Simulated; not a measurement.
A run of the program:

File input.yaml:

```yaml
crystal:
  lattice:
    - [3.861, 0.0, 0.0]
    - [-1.9305, 3.343724084, 0.0]
    - [0.0, 0.0, 5.297]
  atoms:
    - { symbol: Te, position: [0.6666666667, 0.3333333333, 0.75] }
    - { symbol: Te, position: [0.3333333333, 0.6666666667, 0.25] }
    - { symbol: Ni, position: [0.0, 0.0, 0.0], spin: 1.0 }
hamiltonian:
  xc: { exchange: pbe, correlation: pbe, exx: { coeff: 0.25, omega: 0.3 } }
  pseudopotentials: { kind: paw }
magnetization:
  spin_polarized: true
kpoints:
  mp_grid: { grid: [4, 4, 3] }
  band_path:
    path:
      - [[0.0, 0.0, 0.0], [0.5, 0.0, 0.0], [0.3333333333, 0.3333333333, 0.0], [0.0, 0.0, 0.0], [0.0, 0.0, 0.5], [0.5, 0.0, 0.5], [0.3333333333, 0.3333333333, 0.5], [0.0, 0.0, 0.5]]
      - [[0.5, 0.0, 0.5], [0.5, 0.0, 0.0]]
      - [[0.3333333333, 0.3333333333, 0.0], [0.3333333333, 0.3333333333, 0.5]]
    npoints: 4
scf:
  occupations: { method: fermi_dirac, width: 0.05 }
  n_extra_bands: 7
output:
  forces: true
  stress: true
  eigenvalues: true
  fatbands: false
```

Potentials or basis: built-in PAW.

Launch:

```bash
$ dft run input.yaml --threads 2 --pin off --max-ram 5632MiB --backend cpu --events-out ev --progress --plain --runs-dir out
```

Hardware: 2 threads of Intel(R) Xeon(R) Platinum 8488C (Sapphire Rapids) (shared host).

Question: Estimate the wall time of this run.

Answer: Wall time 4.3 min on 2 threads of Intel(R) Xeon(R) Platinum 8488C (Sapphire Rapids), with other jobs on the host, peak memory 1.1 GiB. Counts: scf iterations 71, plane waves 1325, k points 9, bands 32.
